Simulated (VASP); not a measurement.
# InP (P6_3mc) in VASP: notebook

Aim: see how the results for InP move with the level of theory and the settings. Levels: PBEsol, LDA, PBE. Tasks: relaxation of cell and atoms.

Everything below comes from runs of VASP 6.6.1. Logs are shortened: lines on timing, memory, paths and dates and some standing lists are left out, and cuts for length are marked.

### 1 Starting point

Symmetry: P6_3mc, No. 186, hexagonal system. The conventional cell has a = 4.168 Å, b = 4.168 Å, c = 6.840 Å, α = 90.00°, β = 90.00°, γ = 120.00°. In (site symmetry 3m) has 4 P at 2.55 to 2.56 Å as nearest neighbours. Around P (site symmetry 3m) lie 4 In at 2.55 to 2.56 Å.

Measurements of this composition are mostly on another form, of space group No. 216.

### 2 Relaxation of cell and atoms, PBEsol

File INCAR:

```
PREC     = Accurate       # precision mode
ENCUT    = 600            # plane-wave cutoff, eV
EDIFF    = 1E-7           # SCF threshold, eV
ISMEAR   = 0              # smearing method
SIGMA    = 0.02           # smearing width, eV
LREAL    = F              # projectors in reciprocal space
LASPH    = T              # aspherical terms in the spheres
NELM     = 100            # most SCF steps
ALGO     = Normal         # electronic algorithm
ISIF     = 3              # what is computed and relaxed
LWAVE    = F              # write WAVECAR
LCHARG   = F              # write CHGCAR
GGA      = PS             # functional
IBRION   = 2              # ionic algorithm
NSW      = 90             # ionic steps
EDIFFG   = -0.005         # ionic threshold
```

File KPOINTS:

```
regular mesh
0
Gamma
  12 12 6
```

File POSCAR:

```
InP
1.0
    4.1681106500      0.0000000000      0.0000000000
   -2.0840553300      3.6096897100      0.0000000000
    0.0000000000      0.0000000000      6.8399900700
In P
2 2
Direct
    0.6666666700      0.3333333300      0.5001962500
    0.3333333300      0.6666666700      0.0001962500
    0.6666666700      0.3333333300      0.8748047500
    0.3333333300      0.6666666700      0.3748047500
```

Potentials or basis: VASP PAW PBE potentials, release 64 (In_d, P).

Started as:

```bash
$ cat potpaw_PBE.64/In_d/POTCAR potpaw_PBE.64/P/POTCAR > POTCAR
$ mpirun -np 1 vasp_std > vasp.out
```

OUTCAR:

```text
PREC = Accurate
   ENCUT = 600
   EDIFF = 1E-7
   ISMEAR = 0
   LREAL = F
   LASPH = T
   NELM = 100
   ISIF = 3
   GGA = PS
   IBRION = 2
   NSW = 90
   EDIFFG = -0.005

 ion  position               nearest neighbor table
   1  0.667  0.333  0.500-   4 2.55   4 2.55   4 2.55   3 2.56
   2  0.333  0.667  0.000-   3 2.55   3 2.55   3 2.55   4 2.56
   3  0.667  0.333  0.875-   2 2.55   2 2.55   2 2.55   1 2.56
   4  0.333  0.667  0.375-   1 2.55   1 2.55   1 2.55   2 2.56

  LATTYP: Found a hexagonal cell.
 ALAT       =     4.1681106500
 C/A-ratio  =     1.6410289084

  Lattice vectors:

 A1 = (   4.1681106500,   0.0000000000,   0.0000000000)
 A2 = (  -2.0840553300,   3.6096897100,   0.0000000000)
 A3 = (   0.0000000000,   0.0000000000,   6.8399900700)

Analysis of symmetry for initial positions (statically):
=====================================================================
 Subroutine PRICEL returns:
 Original cell was already a primitive cell.

 Routine SETGRP: Setting up the symmetry group for a
 hexagonal supercell.

 Subroutine GETGRP returns: Found 12 space group operations
 (whereof  6 operations were pure point group operations)
 out of a pool of 24 trial point group operations.

The static configuration has the point symmetry C_3v.
 The point group associated with its full space group is C_6v.

Analysis of symmetry for dynamics (positions and initial velocities):
=====================================================================
 Subroutine PRICEL returns:
 Original cell was already a primitive cell.

 Routine SETGRP: Setting up the symmetry group for a
 hexagonal supercell.

 Subroutine GETGRP returns: Found 12 space group operations
 (whereof  6 operations were pure point group operations)
 out of a pool of 24 trial point group operations.

The dynamic configuration has the point symmetry C_3v.
 The point group associated with its full space group is C_6v.

 Subroutine INISYM returns: Found 12 space group operations
 (whereof  6 operations are pure point group operations),
 and found     1 'primitive' translations

----------------------------------------------------------------------------------------

                                     Primitive cell

  volume of cell :     102.9117

[... 98 lines left out ...]
   ISIF   =      3    stress and relaxation
   ISYM   =      2    0-nonsym 1-usesym 2-fastsym
   POTIM  = 0.5000    time-step for ionic-motion
   TEBEG  =    0.0;   TEEND  =   0.0 temperature during run
   PSTRESS=    0.0 pullay stress
   NELECT =      36.0000    total number of electrons
   NUPDOWN=      -1.0000    fix difference up-down
   EMIN   =  10.00;   EMAX   =-10.00  energy-range for DOS
   EFERMI =   0.00;   METHOD = LEGACY
   ISMEAR =     0;   SIGMA  =   0.02  broadening in eV -4-tet -1-fermi 0-gaus
   EFERMI_NEDOS =   21; number of points for ismear=-14 and -15
   IALGO  =     38    algorithm
   IMIX   =      4    mixing-type and parameters
     AMIX     =   0.40;   BMIX     =  1.00
     AMIX_MAG =   1.60;   BMIX_MAG =  1.00
  volume/ion in A,a.u.               =      25.73       173.62
  Fermi-wavevector in a.u.,A,eV,Ry     =   1.153509  2.179815 18.103666  1.330582
  Thomas-Fermi vector in A             =   2.290152
   LORBIT       =      0    0 simple, 1 ext, 2 COOP (PROOUT), +10 PAW based schemes
   GGA     = PS    functional components
   LHFCALC =     F    Hartree Fock is set to
   AEXX    =    0.0000 exact exchange contribution
   IVDW    =     0    specifies the selected vdW correction
   LEPSILON=     F    determine dielectric tensor
   LRPA    =     F    only Hartree local field effects (RPA)
 conjugate gradient relaxation of ions
 non-spin polarized calculation
 Gauss-broadening in eV      SIGMA  =   0.02
  energy-cutoff  :      600.00
  volume of cell :      102.91
 maximum number of plane-waves:      3464
 NGX is ok and might be reduce to    36
   NGX = 17   NGY = 17   NGZ = 27

--------------------------------------- Ionic step        1  -------------------------------------------

 number of electron      35.9999995 magnetization

 Free energy of the ion-electron system (eV)
  ---------------------------------------------------
  ext. energy  EPLUGINS =         0.00000000
  ---------------------------------------------------
  free energy    TOTEN  =       -18.29195850 eV

  energy without entropy =      -18.29195850  energy(sigma->0) =      -18.29195850

------------------------ aborting loop because EDIFF is reached ----------------------------------------

  FORCE on cell =-STRESS in cart. coord.  units (eV):
  Direction    XX          YY          ZZ          XY          YZ          ZX
  --------------------------------------------------------------------------------------
  -------------------------------------------------------------------------------------
  Total       -0.5613390     -0.5613390     -0.5390597      0.0000000     -0.0000000      0.0000000
  in kB       -8.7391907     -8.7391907     -8.3923355      0.0000000     -0.0000000      0.0000000
  external PRESSURE =      -8.6235723 kB  Pullay stress =       0.0000000 kB
[... 63 lines left out ...]
--------------------------------------- Ionic step        3  -------------------------------------------

 number of electron      35.9999990 magnetization

 Free energy of the ion-electron system (eV)
  ---------------------------------------------------
  ext. energy  EPLUGINS =         0.00000000
  ---------------------------------------------------
  free energy    TOTEN  =       -18.29568043 eV

  energy without entropy =      -18.29568043  energy(sigma->0) =      -18.29568043

 E-fermi :   5.1796     XC(G=0):  -9.4342

 val. band max:        5.0409896789   @ k =   0.0000   0.0000   0.0000
 cond. band min:       5.6740369612   @ k =   0.0000   0.0000   0.0000
 fundamental gap:      0.6330472823
 Fermi energy:         5.1796441065

 k-point     1 :       0.0000    0.0000    0.0000
  band No.  band energies     occupation
      1      -9.2548      2.00000
      2      -9.1347      2.00000
      3      -9.1282      2.00000
      4      -9.1282      2.00000
      5      -9.1060      2.00000
      6      -9.1060      2.00000
[... 589 lines left out ...]
     21       8.9312      0.00000
     22       9.6474      0.00000

 [... further k-points ...]

------------------------ aborting loop because EDIFF is reached ----------------------------------------

  FORCE on cell =-STRESS in cart. coord.  units (eV):
  Direction    XX          YY          ZZ          XY          YZ          ZX
  --------------------------------------------------------------------------------------
  -------------------------------------------------------------------------------------
  Total        0.0042666      0.0042666      0.0054030     -0.0000000      0.0000000      0.0000000
  in kB        0.0673169      0.0673169      0.0852474     -0.0000000      0.0000000      0.0000000
  external PRESSURE =       0.0732937 kB  Pullay stress =       0.0000000 kB
[... 19 lines left out ...]
  FREE ENERGIE OF THE ION-ELECTRON SYSTEM (eV)
  ---------------------------------------------------
  free  energy   TOTEN  =       -18.2956804346 eV

  energy  without entropy=      -18.2956804346  energy(sigma->0) =      -18.29568043

 reached required accuracy - stopping structural energy minimisation
```

Run time: 3.7 min. Hardware: 1 thread of Intel Xeon 6975P-C (Granite Rapids), shared host; peak memory 0.4 GiB.

What came out:

```yaml
Free_energy: -18.2957 eV
Relaxed_volume: 25.39 Å³/atom
Relaxed_cell: a = 4.149 Å, b = 4.149 Å, c = 6.810 Å, α = 90.00°, β = 90.00°, γ = 120.00°
Space_group_after_relaxing_to_0.05_Å: P6_3mc (No. 186)
Energy_gained_by_relaxing: 0.9 meV/atom
Ionic_steps: 3
Pressure_after_relaxing: 0.0 GPa
Band_gap_on_the_k_mesh: 0.63 eV, direct
```

Forces in eV/Å, atoms in the order of the input:
```
In   0.000  0.000  0.002
In   0.000  0.000  0.002
P    0.000  0.000 -0.002
P    0.000  0.000 -0.002
```

Step by step:
```csv
step,energy change (eV),largest force (eV/Å),pressure (GPa),volume (Å³)
1,0.0000,0.0048,-0.86,102.91
2,-0.0028,0.0061,0.46,100.86
3,-0.0037,0.0023,0.01,101.55
```

Final structure:
```
CELL_PARAMETERS angstrom
4.14935 0.00000 0.00000
-2.07467 3.59344 0.00000
0.00000 0.00000 6.81042
ATOMIC_POSITIONS crystal
In 0.66667 0.33333 0.50017
In 0.33333 0.66667 0.00017
P 0.66667 0.33333 0.87483
P 0.33333 0.66667 0.37483
```

Caveat: the PAW data sets were made with another functional, which shifts forces and pressure a little; spin-orbit coupling is left out, which moves the levels of the heavy elements.

### 3 Relaxation of cell and atoms, LDA

INCAR: that of step 2 with these lines changed.

```diff
@@ -12,3 +12,3 @@
 LCHARG   = F              # write CHGCAR
-GGA      = PS             # functional
+GGA      = CA             # functional
 IBRION   = 2              # ionic algorithm
```

KPOINTS is that of step 2.

POSCAR is that of step 2.

Potentials or basis: VASP PAW LDA potentials, release 64 (In_d, P).

Started as:

```bash
$ cat potpaw_LDA.64/In_d/POTCAR potpaw_LDA.64/P/POTCAR > POTCAR
$ mpirun -np 1 vasp_std > vasp.out
```

OUTCAR:

```text
PREC = Accurate
   ENCUT = 600
   EDIFF = 1E-7
   ISMEAR = 0
   LREAL = F
   LASPH = T
   NELM = 100
   ISIF = 3
   GGA = CA
   IBRION = 2
   NSW = 90
   EDIFFG = -0.005

 ion  position               nearest neighbor table
   1  0.667  0.333  0.500-   4 2.55   4 2.55   4 2.55   3 2.56
   2  0.333  0.667  0.000-   3 2.55   3 2.55   3 2.55   4 2.56
   3  0.667  0.333  0.875-   2 2.55   2 2.55   2 2.55   1 2.56
   4  0.333  0.667  0.375-   1 2.55   1 2.55   1 2.55   2 2.56

  LATTYP: Found a hexagonal cell.
 ALAT       =     4.1681106500
 C/A-ratio  =     1.6410289084

  Lattice vectors:

 A1 = (   4.1681106500,   0.0000000000,   0.0000000000)
 A2 = (  -2.0840553300,   3.6096897100,   0.0000000000)
 A3 = (   0.0000000000,   0.0000000000,   6.8399900700)

Analysis of symmetry for initial positions (statically):
=====================================================================
 Subroutine PRICEL returns:
 Original cell was already a primitive cell.

 Routine SETGRP: Setting up the symmetry group for a
 hexagonal supercell.

 Subroutine GETGRP returns: Found 12 space group operations
[... 180 lines left out ...]
  --------------------------------------------------------------------------------------
  -------------------------------------------------------------------------------------
  Total       -1.6536408     -1.6536408     -1.6060085      0.0000000      0.0000000      0.0000000
  in kB      -25.7446607    -25.7446607    -25.0030988      0.0000000      0.0000000      0.0000000
  external PRESSURE =     -25.4974734 kB  Pullay stress =       0.0000000 kB
[... 253 lines left out ...]
--------------------------------------- Ionic step        8  -------------------------------------------

 number of electron      35.9999991 magnetization

 Free energy of the ion-electron system (eV)
  ---------------------------------------------------
  ext. energy  EPLUGINS =         0.00000000
  ---------------------------------------------------
  free energy    TOTEN  =       -19.32817846 eV

  energy without entropy =      -19.32817846  energy(sigma->0) =      -19.32817846

 E-fermi :   5.3637     XC(G=0):  -9.6809

 val. band max:        5.2489128102   @ k =   0.0000   0.0000   0.0000
 cond. band min:       5.9163580984   @ k =   0.0000   0.0000   0.0000
 fundamental gap:      0.6674452883
 Fermi energy:         5.3637321056

 k-point     1 :       0.0000    0.0000    0.0000
  band No.  band energies     occupation
      1      -9.1525      2.00000
      2      -9.0230      2.00000
      3      -9.0153      2.00000
      4      -9.0153      2.00000
      5      -8.9912      2.00000
      6      -8.9912      2.00000
[... 589 lines left out ...]
     21       9.1090      0.00000
     22       9.8437      0.00000

 [... further k-points ...]

------------------------ aborting loop because EDIFF is reached ----------------------------------------

  FORCE on cell =-STRESS in cart. coord.  units (eV):
  Direction    XX          YY          ZZ          XY          YZ          ZX
  --------------------------------------------------------------------------------------
  -------------------------------------------------------------------------------------
  Total        0.0025625      0.0025625      0.0046069     -0.0000000     -0.0000000     -0.0000000
  in kB        0.0414981      0.0414981      0.0746046     -0.0000000     -0.0000000     -0.0000000
  external PRESSURE =       0.0525336 kB  Pullay stress =       0.0000000 kB
[... 19 lines left out ...]
  FREE ENERGIE OF THE ION-ELECTRON SYSTEM (eV)
  ---------------------------------------------------
  free  energy   TOTEN  =       -19.3281784564 eV

  energy  without entropy=      -19.3281784564  energy(sigma->0) =      -19.32817846

 reached required accuracy - stopping structural energy minimisation
```

Run time: 6.5 min. Hardware: 1 thread of Intel Xeon 6975P-C (Granite Rapids), shared host; peak memory 0.34 GiB.

Results:

```
Free energy                            : -19.3282 eV
Relaxed volume                         : 24.73 Å³/atom
Relaxed cell                           : a = 4.112 Å, b = 4.112 Å, c = 6.755 Å, α = 90.00°, β = 90.00°, γ = 120.00°
Space group after relaxing (to 0.05 Å) : P6_3mc (No. 186)
Energy gained by relaxing              : 8.2 meV/atom
Ionic steps                            : 8
Pressure after relaxing                : 0.0 GPa
Band gap on the k mesh                 : 0.67 eV, direct
```

The path:
```csv
step,energy change (eV),largest force (eV/Å),pressure (GPa),volume (Å³)
1,0.0000,0.0070,-2.55,102.91
2,-0.0232,0.0197,1.54,96.93
3,-0.0327,0.0096,0.01,98.95
4,-0.0327,0.0092,-0.06,99.03
5,-0.0327,0.0036,-0.06,99.03
6,-0.0327,0.0027,-0.05,99.02
7,-0.0327,0.0003,-0.03,98.98
8,-0.0327,0.0018,0.01,98.94
```

Final structure:
```
In P
1.0
     4.11234    0.00000    0.00000
    -2.05617    3.56139    0.00000
     0.00000    0.00000    6.75525
In P
2 2
Direct
  0.66667 0.33333 0.50029
  0.33333 0.66667 0.00029
  0.66667 0.33333 0.87471
  0.33333 0.66667 0.37471
```

Caveat: spin-orbit coupling is left out, which moves the levels of the heavy elements. A hybrid or GW would open this gap; LDA tends to underestimate it.

### 4 Relaxation of cell and atoms, PBE

INCAR: that of step 3 with these lines changed.

```diff
@@ -12,3 +12,3 @@
 LCHARG   = F              # write CHGCAR
-GGA      = CA             # functional
+GGA      = PE             # functional
 IBRION   = 2              # ionic algorithm
```

KPOINTS is that of step 3.

POSCAR is that of step 3.

Potentials or basis: VASP PAW PBE potentials, release 64 (In_d, P).

Started as:

```bash
$ cat potpaw_PBE.64/In_d/POTCAR potpaw_PBE.64/P/POTCAR > POTCAR
$ mpirun -np 1 vasp_std > vasp.out
```

OUTCAR:

```text
PREC = Accurate
   ENCUT = 600
   EDIFF = 1E-7
   ISMEAR = 0
   LREAL = F
   LASPH = T
   NELM = 100
   ISIF = 3
   GGA = PE
   IBRION = 2
   NSW = 90
   EDIFFG = -0.005

 ion  position               nearest neighbor table
   1  0.667  0.333  0.500-   4 2.55   4 2.55   4 2.55   3 2.56
   2  0.333  0.667  0.000-   3 2.55   3 2.55   3 2.55   4 2.56
   3  0.667  0.333  0.875-   2 2.55   2 2.55   2 2.55   1 2.56
   4  0.333  0.667  0.375-   1 2.55   1 2.55   1 2.55   2 2.56

  LATTYP: Found a hexagonal cell.
 ALAT       =     4.1681106500
 C/A-ratio  =     1.6410289084

  Lattice vectors:

 A1 = (   4.1681106500,   0.0000000000,   0.0000000000)
 A2 = (  -2.0840553300,   3.6096897100,   0.0000000000)
 A3 = (   0.0000000000,   0.0000000000,   6.8399900700)

[... 264 lines left out ...]
  ext. energy  EPLUGINS =         0.00000000
  ---------------------------------------------------
  free energy    TOTEN  =       -16.79453849 eV

  energy without entropy =      -16.79453849  energy(sigma->0) =      -16.79453849

 E-fermi :   4.8015     XC(G=0):  -9.0599

 val. band max:        4.7063736079   @ k =   0.0000   0.0000   0.0000
 cond. band min:       5.2063640053   @ k =   0.0000   0.0000   0.0000
 fundamental gap:      0.4999903974
 Fermi energy:         4.8015214405

 k-point     1 :       0.0000    0.0000    0.0000
  band No.  band energies     occupation
      1      -9.5320      2.00000
      2      -9.4328      2.00000
      3      -9.4273      2.00000
      4      -9.4273      2.00000
      5      -9.4082      2.00000
      6      -9.4082      2.00000
[... 589 lines left out ...]
     21       8.6640      0.00000
     22       9.3121      0.00000

 [... further k-points ...]

------------------------ aborting loop because EDIFF is reached ----------------------------------------

  FORCE on cell =-STRESS in cart. coord.  units (eV):
  Direction    XX          YY          ZZ          XY          YZ          ZX
  --------------------------------------------------------------------------------------
  -------------------------------------------------------------------------------------
  Total        0.0023862      0.0023862      0.0040594     -0.0000000      0.0000000      0.0000000
  in kB        0.0361485      0.0361485      0.0614959     -0.0000000      0.0000000      0.0000000
  external PRESSURE =       0.0445976 kB  Pullay stress =       0.0000000 kB
[... 19 lines left out ...]
  FREE ENERGIE OF THE ION-ELECTRON SYSTEM (eV)
  ---------------------------------------------------
  free  energy   TOTEN  =       -16.7945384895 eV

  energy  without entropy=      -16.7945384895  energy(sigma->0) =      -16.79453849

 reached required accuracy - stopping structural energy minimisation
```

Wall time 3.8 min (1 thread of Intel Xeon 6975P-C (Granite Rapids), shared host); peak memory 0.39 GiB.

What came out:

```
Free energy                            : -16.7945 eV
Relaxed volume                         : 26.44 Å³/atom
Relaxed cell                           : a = 4.206 Å, b = 4.206 Å, c = 6.904 Å, α = 90.00°, β = 90.00°, γ = 120.00°
Space group after relaxing (to 0.05 Å) : P6_3mc (No. 186)
Energy gained by relaxing              : 3.8 meV/atom
Ionic steps                            : 3
Pressure after relaxing                : 0.0 GPa
Largest force after relaxing           : 0.005 eV/Å
Band gap on the k mesh                 : 0.50 eV, direct
```

Forces on the atoms (eV/Å):
```
In   0.000  0.000 -0.005
In   0.000  0.000 -0.005
P    0.000  0.000  0.005
P    0.000  0.000  0.005
```

Step by step:
| step | energy change (eV) | largest force (eV/Å) | pressure (GPa) | volume (Å³) |
| --- | --- | --- | --- | --- |
| 1 | 0.0000 | 0.0014 | 1.73 | 102.91 |
| 2 | -0.0119 | 0.0064 | -0.73 | 107.11 |
| 3 | -0.0150 | 0.0046 | 0.00 | 105.76 |

Final structure:
```xyz
4
Lattice="4.2059 0.0000 0.0000 -2.1029 3.6424 0.0000 0.0000 0.0000 6.9036" Properties=species:S:1:pos:R:3 pbc="T T T"
In    2.1029    1.2141    3.4531
In    0.0000    2.4283    0.0013
P     2.1029    1.2141    6.0394
P     0.0000    2.4283    2.5875
```

Caveat: spin-orbit coupling is left out, which moves the levels of the heavy elements.

### 5 Overview

| level | potentials or basis | gap on the mesh (eV) | pressure (GPa) | relaxed volume (Å³/atom) |
| --- | --- | --- | --- | --- |
| PBEsol | VASP PAW PBE potentials, release 64 (In_d, P) | 0.63 | 0.0 | 25.39 |
| LDA | VASP PAW LDA potentials, release 64 (In_d, P) | 0.67 | 0.0 | 24.73 |
| PBE | VASP PAW PBE potentials, release 64 (In_d, P) | 0.50 | 0.0 | 26.44 |

Alike in all rows: task relaxation of cell and atoms; no spin polarisation; cell relaxed; k mesh 12 × 12 × 6; cutoff (eV) 600; smearing gaussian 0.02 eV.

Caveats: spin-orbit coupling is left out, which moves the levels of the heavy elements; the PAW data sets were made with another functional, which shifts forces and pressure a little (some runs).

Absolute energies hang on the potentials; compare differences alone.
